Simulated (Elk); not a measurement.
A run of Elk 11.2.3 (patched build):

elk.in

```
tasks
  0
  21

xctype
  3

rgkmax
  8.0

gmaxvr
  14.0

lmaxapw
  9

lmaxo
  8

nrmtscf
  1.5

nempty
  8

epspot
  1e-06

epsengy
  1e-05

maxscl
  120

stype
  3

swidth
  0.001837466

tforce
  .true.

plot1d
  6 80
  0.0 0.0 0.0
  0.0 0.5 0.0
  0.5 0.5 0.0
  0.0 0.0 0.0
  0.5 0.5 0.5
  0.0 0.5 0.0

sppath
  './'

avec
  8.17424131440 0.00000000000 0.00000000000
  0.00000000000 8.17424131440 0.00000000000
  0.00000000000 0.00000000000 8.17424131440

atoms
  2
  'Cs.in'
  1
  0.0000000000 0.0000000000 0.0000000000   0.000 0.000 0.000
  'Br.in'
  1
  0.5000000000 0.5000000000 0.5000000000   0.000 0.000 0.000

ngridk
  6 6 6
```

The input Cs.in:

```
 'Cs'                                       : spsymb
 'caesium'                                  : spname
  -55.0000                                  : spzn
   242271.8146                              : spmass
  0.269680E-06    2.8000    71.5422    700    : rminsp, rmt, rmaxsp, nrmt
  18                                        : nstsp
   1   0   1   2.00000  T                   : nsp, lsp, ksp, occsp, spcore
   2   0   1   2.00000  T
   2   1   1   2.00000  T
   2   1   2   4.00000  T
   3   0   1   2.00000  T
   3   1   1   2.00000  T
   3   1   2   4.00000  T
   3   2   2   4.00000  T
   3   2   3   6.00000  T
   4   0   1   2.00000  T
   4   1   1   2.00000  T
   4   1   2   4.00000  T
   4   2   2   4.00000  F
   4   2   3   6.00000  F
   5   0   1   2.00000  F
   5   1   1   2.00000  F
   5   1   2   4.00000  F
   6   0   1   1.00000  F
   1                                        : apword
    0.1500   0  F                           : apwe0, apwdm, apwve
   0                                        : nlx
  7    : nlorb
   0   2                                    : lorbl, lorbord
    0.1500   0  F                           : lorbe0, lorbdm, lorbve
    0.1500   1  F
   1   2                                    : lorbl, lorbord
    0.1500   0  F                           : lorbe0, lorbdm, lorbve
    0.1500   1  F
   2   2                                    : lorbl, lorbord
    0.1500   0  F                           : lorbe0, lorbdm, lorbve
    0.1500   1  F
   2   2                                    : lorbl, lorbord
    0.1500   0  F                           : lorbe0, lorbdm, lorbve
   -2.6912   0  T
   0   2                                    : lorbl, lorbord
    0.1500   0  F                           : lorbe0, lorbdm, lorbve
   -0.9872   0  T
   1   2                                    : lorbl, lorbord
    0.1500   0  F                           : lorbe0, lorbdm, lorbve
   -0.4810   0  T
   3   2
    0.5000   0  F
    0.5000   1  F
```

File Br.in:

```
 'Br'                                       : spsymb
 'bromine'                                  : spname
  -35.0000                                  : spzn
   145656.0816                              : spmass
  0.338062E-06    2.4000    34.9262    500    : rminsp, rmt, rmaxsp, nrmt
  12                                        : nstsp
   1   0   1   2.00000  T                   : nsp, lsp, ksp, occsp, spcore
   2   0   1   2.00000  T
   2   1   1   2.00000  T
   2   1   2   4.00000  T
   3   0   1   2.00000  T
   3   1   1   2.00000  T
   3   1   2   4.00000  T
   3   2   2   4.00000  F
   3   2   3   6.00000  F
   4   0   1   2.00000  F
   4   1   1   2.00000  F
   4   1   2   3.00000  F
   1                                        : apword
    0.1500   0  F                           : apwe0, apwdm, apwve
   0                                        : nlx
   5                                        : nlorb
   0   2                                    : lorbl, lorbord
    0.1500   0  F                           : lorbe0, lorbdm, lorbve
    0.1500   1  F
   1   2                                    : lorbl, lorbord
    0.1500   0  F                           : lorbe0, lorbdm, lorbve
    0.1500   1  F
   2   2                                    : lorbl, lorbord
    0.1500   0  F                           : lorbe0, lorbdm, lorbve
    0.1500   1  F
   2   2                                    : lorbl, lorbord
    0.1500   0  F                           : lorbe0, lorbdm, lorbve
   -2.4430   0  T
   0   2                                    : lorbl, lorbord
    0.1500   0  F                           : lorbe0, lorbdm, lorbve
   -0.7453   0  T
```

Potentials or basis: APW+lo.

Launch:

```console
$ OMP_NUM_THREADS=2 elk
```

Hardware: 2 threads of Arm Neoverse V2 (shared host).

**Question.** How long does it take, and how much memory?

**Answer.** Run time: 16 s on 2 threads of Arm Neoverse V2, with other jobs on the host, peak memory 0.12 GiB. Counts: scf iterations 17, k points 20, basis 309.
